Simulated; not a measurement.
# NbAs$_{2}$: what the smearing entropy tells about the Fermi level

Theory: DFT PBE, scalar-relativistic, plane waves, PAW.

```
Nb As
1.0
     4.68400   -1.69800    0.00000
     4.68400    1.69800    0.00000
    -3.83093    0.00000    6.79326
Nb As
2 4
Cartesian
  0.7217 0.0000 1.3349
  4.8153 0.0000 5.4584
  3.3872 0.0000 0.7364
  2.1499 0.0000 6.0569
  6.2483 0.0000 3.2064
  -0.7112 0.0000 3.5868
```

* plane-wave cutoff: 420 eV
* Γ-centred k-mesh: 12×12×6
* spin treatment: unpolarised

The same metal under several smearings of width σ, on one mesh. F is the free energy, TS the smearing's entropy term for the cell of 6 atoms, and E = F + TS. Gaussian occupations are ½ erfc[(ε − μ)/σ], and N counts both spins.

| rule | σ (eV) | F − F(narrowest) (meV/atom) | TS (meV/cell) |
| --- | --- | --- | --- |
| Fermi–Dirac | 0.1 | -1.785 | 25.577 |
| Fermi–Dirac | 0.3 | -34.234 | 579.510 |
| Gaussian | 0.01 | 0.000 | 0.026 |
| Gaussian | 0.02 | -0.006 | 0.096 |
| Gaussian | 0.1 | -0.236 | 2.789 |
| Gaussian | 0.3 | -2.417 | 34.951 |
| Gaussian | 0.5 | -9.092 | 150.772 |

Q: For a density of states N (both spins) that is flat over the smeared range, TS = Nσ²/2 (Gaussian) and (π²/3)Nσ² (Fermi–Dirac). What N does each run give?

A:
```csv
rule,σ (eV),N (states/eV a cell)
Fermi–Dirac,0.1,0.78
Fermi–Dirac,0.3,1.96
Gaussian,0.01,0.52
Gaussian,0.02,0.48
Gaussian,0.1,0.56
Gaussian,0.3,0.78
Gaussian,0.5,1.21
```

Equal entropy needs σ_Gauss = π√(2/3) σ_FD = 2.57 σ_FD, so a Fermi–Dirac width acts like a Gaussian one 2.57 times as large. At moderate widths N lies between 0.56 and 0.78. The drift shows structure in the density of states within the smeared window (a rise with width points to a dip at the Fermi level, a fall to a peak or a steep flank), or a mesh too coarse for the narrower widths. At the narrowest widths only the few mesh levels within σ of μ count, so N can scatter there.

Q: To second order F = E0 − TS/2 and E = E0 + TS/2. How well does E0 = (E + F)/2 undo the smearing?

A:
| rule | σ (eV) | F − E0(narrowest) (meV/atom) | (E + F)/2 − E0(narrowest) (meV/atom) |
| --- | --- | --- | --- |
| Fermi–Dirac | 0.1 | -1.79 | 0.34 |
| Fermi–Dirac | 0.3 | -34.24 | 14.06 |
| Gaussian | 0.01 | 0.00 | 0.00 |
| Gaussian | 0.02 | -0.01 | 0.00 |
| Gaussian | 0.1 | -0.24 | -0.01 |
| Gaussian | 0.3 | -2.42 | 0.49 |
| Gaussian | 0.5 | -9.09 | 3.47 |

At Gaussian 0.3 eV the free energy is off by -2.42 meV/atom and the mean by 0.49. What remains is of order σ⁴ plus the mesh error of the narrowest run, which is no exact reference. Forces and stress are derivatives of F, not of E0, so they keep the σ² error.

6 further runs of this set aren't shown, and 1 didn't finish or converge.

The apparent density of states climbs from 0.48 to 1.21 states/eV a cell as the Gaussian width grows from 0.02 to 0.5 eV; only the narrowest run breaks the order. The Fermi–Dirac runs fit the same rise once their broader tails are allowed for. This suggests that the Fermi level lies in a dip, as expected for a semimetal. With an even number of electrons per cell, NbAs₂ could fill its bands completely, but a slight overlap of bands of mixed Nb 4d and As 4p character leaves small electron and hole pockets. Wider smearing reaches the denser states on either side.

The same curvature probably explains why the averaged energy ends up too high at large widths: the entropy then grows faster than σ², and half of it overcorrects the free energy. The entropy supports a low density of states near the Fermi level, but can't separate electron from hole pockets or reveal band crossings and their topology.

Timing: 7 timed runs behind this (PBE single point; inputs of 6 atoms) took 34 s to 1.7 min of wall time each (median 71 s), on one thread of AMD EPYC 9R45 (Zen 5) or Intel Xeon at 2.7 GHz. Launch command: `dft run input.yaml --threads 1 --pin off --max-ram 2560MiB --backend cpu --events-out ev --progress --plain --runs-dir out`. The hosts were shared, so the times are rough. The program was a development build.
